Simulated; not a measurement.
**In: the effect of functional**

Crystal: In.

```
In
1.0
    -1.86989    1.86989    1.86989
     1.86989   -1.86989    1.86989
     1.86989    1.86989   -1.86989
In
1
Direct
  0.00000 0.00000 0.00000
```

This isn't the form of In at room conditions, which is tetragonal.

The cell isn't the ideal one: volume scaled by 0.98.

Alike in all runs:

* Program: an electronic-structure code
* Task: single point
* Potentials or basis: all-electron LAPW, scalar-relativistic
* Cutoff: 181 eV (chosen from the basis error)
* Basis error allowed: 0.001 eV/atom
* k mesh: 10 × 10 × 10
* Occupations: fermi-dirac, width 0.05 eV
* Spin: no spin polarisation

```tsv
functional	pressure (GPa)
LDA	-2.1
PBEsol	?
r2SCAN	0.6
```

Q: What does the run with functional PBEsol give?

A: Pressure -0.6 GPa.

Cost: 3 timed runs behind this needed 2 to 3.7 s of wall time each, on one thread of AMD EPYC 7R13 (Zen 3) or Intel Xeon 6975P-C (Granite Rapids). The hosts were shared, and the program was a development build.
